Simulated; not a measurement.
Crystal: TiPt.

```xyz
2
Lattice="3.1920 0.0000 0.0000 0.0000 3.1920 0.0000 0.0000 0.0000 3.1920" Properties=species:S:1:pos:R:3 pbc="T T T"
Pt    0.0000    0.0000    0.0000
Ti    1.5960    1.5960    1.5960
```

```yaml
Program: an electronic-structure code
Task: single point
Functional: PBE
Potentials_or_basis: all-electron LAPW, scalar-relativistic
Cutoff: 255 eV (chosen from the basis error)
Basis_error_allowed: 0.001 eV/atom
k_mesh: 8 × 8 × 8
Occupations: fermi-dirac, width 0.05 eV
Spin: no spin polarisation
```

On this cell: pressure -2.0 GPa; largest force zero by symmetry; band gap on the k mesh none (metal or under the smearing width).

The same run follows on a disturbed copy (atoms moved at random, drawn with an rms of 0.05 Å):

```
Pt Ti
1.0
     3.19200    0.00000    0.00000
     0.00000    3.19200    0.00000
     0.00000    0.00000    3.19200
Pt Ti
1 1
Direct
  0.99665 0.01319 0.99677
  0.48754 0.51089 0.48628
```

What does the disturbed cell give?

The energy (extrapolated to zero smearing) moves by +1.3 meV/atom; pressure -1.9 GPa; largest force 0.109 eV/Å; band gap on the k mesh none (metal or under the smearing width).

Forces on the atoms (eV/Å):
```
Pt  -0.070 -0.018 -0.081
Ti   0.070  0.018  0.081
```

Cost: of two timed runs behind this (PBE single point; inputs of 2 atoms), the shorter took 31 s of wall time and the longer 4.9 min, on one thread of Intel Xeon at 2.5 GHz (Skylake/Cascade Lake). The hosts were shared with other jobs. The program was a development build.
